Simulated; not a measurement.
# KBr with Ag replacing K: field gradients at two levels of theory

Cell: a supercell of KBr (rock salt type, Fm-3m) built from a COD entry, with the ions relaxed around the defect (PBE).

Space group Fm-3m (No. 225); a = 19.8000 Å.

| site | Wyckoff | site symmetry | x | y | z |
| --- | --- | --- | --- | --- | --- |
| Ag | 4a | m-3m | 0.0000 | 0.0000 | 0.0000 |
| K2 | 48h | m.m2 | 0.1653 | 0.1653 | 0.0000 |
| K5 | 32f | .3m | 0.3332 | 0.1668 | 0.1668 |
| K15 | 24e | 4m.m | 0.5000 | 0.5000 | 0.3306 |
| Br28 | 32f | .3m | 0.1668 | 0.1668 | 0.1668 |
| Br30 | 24e | 4m.m | 0.5000 | 0.5000 | 0.1544 |
| Br32 | 48i | m.m2 | 0.5000 | 0.3331 | 0.3331 |
| Br41 | 4b | m-3m | 0.5000 | 0.5000 | 0.5000 |

One atom of each set is listed; the run and its k-mesh use a cell of 54 atoms with edges of 14.00, 14.00, 14.00 Å.

First run. Level of theory: DFT, PBE, plane waves and PAW, scalar-relativistic, 420 eV cutoff, Γ-centred 2×2×2 k-points, Fermi–Dirac smearing 0.01 eV.

| site | V_zz (10²¹ V/m²) | η |
| --- | --- | --- |
| Ag | 0.00 | – |
| K2 | -0.36 | 0.92 |
| K15 | 0.50 | 0.00 |
| Br28 | -0.23 | 0.00 |
| Br30 | 7.73 | 0.00 |
| Br32 | 0.86 | 0.27 |

Second run. The same atoms and settings, except that the functional is r2SCAN and the cutoff is 500 eV.

Task: Given the first result, estimate the second.

Result: 

| site | V_zz | η | change of V_zz |
| --- | --- | --- | --- |
| Ag | 0.00 | – | 0.00 |
| K2 | -0.36 | 0.93 | 0.00 |
| K15 | 0.54 | 0.00 | +0.04 |
| Br28 | -0.23 | 0.00 | 0.00 |
| Br30 | 6.96 | 0.00 | -0.77 |
| Br32 | 0.84 | 0.23 | -0.02 |

The largest change of V_zz is on Br30, from 7.73 to 6.96. In per cent, |V_zz| changes by +7 on K, -10 to -3 on Br (all sites that start above 0.5). Other sites with |V_zz| of 0.02 or less aren't listed.

The defect repeats with the cell of 54 atoms, so it feels its images: sites between two images don't show the values beside a lone defect, and zeros or small values of η there can come from the images' arrangement. The relaxation keeps the site symmetry m-3m of the start, so the impurity can't leave its site; a start off the site could end lower. Without spin–orbit coupling (the program notes it for Ag) the gradients can shift by some per cent, and by up to a factor of two, as the program warns.

Run times: of two timed runs behind this (inputs of 54 atoms), the shorter took 1.9 min of wall time and the longer 2 min, on 4 threads of Arm Neoverse V1. Launch command: `dft run input.yaml --threads 4 --pin off --max-ram 8192MiB --backend cpu --events-out ev --progress --plain --runs-dir out`. The hosts were shared, so the times are rough. The program was a development build.
